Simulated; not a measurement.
BaZrSi₃O₉ — quadrupolar parameters

The cell is a computed structure from the Materials Project (it need not be an observed phase), taken as it stands.

Space group P-6c2 (No. 188); a = 6.8701, c = 10.2055 Å, γ = 120.00°.

| site | Wyckoff | site symmetry | x | y | z |
| --- | --- | --- | --- | --- | --- |
| Ba | 2a | 3.2 | 0.0000 | 0.0000 | 0.0000 |
| Zr | 2e | 3.2 | 0.6667 | 0.3333 | 0.0000 |
| Si | 6k | m.. | 0.3914 | 0.4464 | 0.2500 |
| O11 | 12l | 1 | 0.9157 | 0.5910 | 0.1172 |
| O23 | 6k | m.. | 0.1389 | 0.4214 | 0.2500 |

One atom of each set is listed.

Level of theory: DFT, r2SCAN, plane waves and PAW, scalar-relativistic, 500 eV cutoff, Γ-centred 4×4×3 k-points, Fermi–Dirac smearing 0.02 eV.

Conventions: |V_zz| ≥ |V_yy| ≥ |V_xx|, η = (V_xx − V_yy)/V_zz, C_Q = eQV_zz/h.

Ba-135: I = 3/2, Q = 153.0 mb; 91Zr: I = 5/2, Q = -176.0 mb; ¹⁷O: I = 5/2, Q = -25.58 mb. Quadrupole moments are those of Pyykkö's year-2017 table.

Q: Which values are expected at the nuclei?

A: 

```csv
site,atoms,first shell,"V_xx, V_yy, V_zz (10²¹ V/m²)",η,C_Q (MHz)
Ba,2,6 O at 2.83 Å,"-6.32, -6.32, 12.63",0.00,46.7
Zr,2,6 O at 2.11 Å,"0.29, 0.29, -0.58",0.00,2.48
Si,6,4 O at 1.63–1.66 Å,"-0.57, -1.91, 2.48",0.54,–
O11,12,"1 Si at 1.63 Å, 1 Zr at 2.11 Å, angle 137°; also 1 Ba at 2.83 Å","-1.61, -3.76, 5.37",0.40,-3.32
O23,6,"2 Si at 1.65–1.66 Å, angle 132°","-2.51, -5.71, 8.22",0.39,-5.09
```

An axis of threefold or higher order runs through Ba and Zr, so V_zz lies along it and η is zero. At O11 V_zz points along the shorter of its two bonds, to Si (within 2°). At O23 V_zz runs parallel to the line that joins its two neighbours (within 2°).

Si has no stable isotope with a ground-state quadrupole moment in the table, so no C_Q is given.

At this cell the r2SCAN pressure is -5 GPa, so with r2SCAN the cell would shrink if it were relaxed. The entry's cell may itself be off. The largest force is 0.3 eV/Å, so the atoms aren't at the calculated equilibrium and relaxing them would move these values. Without spin–orbit coupling (the program notes it for Ba and Zr) the gradients can shift by some per cent, and by up to a factor of two, as the program warns.

Hardware: 1 thread of Arm Neoverse V1 (aarch64; 8 cores open to the job, memory cap 2.5 GiB, no GPU), a shared host with a load of 0.5 a core. Wall time 2.2 min, CPU time 2.2 min, peak memory 1.6 GiB.
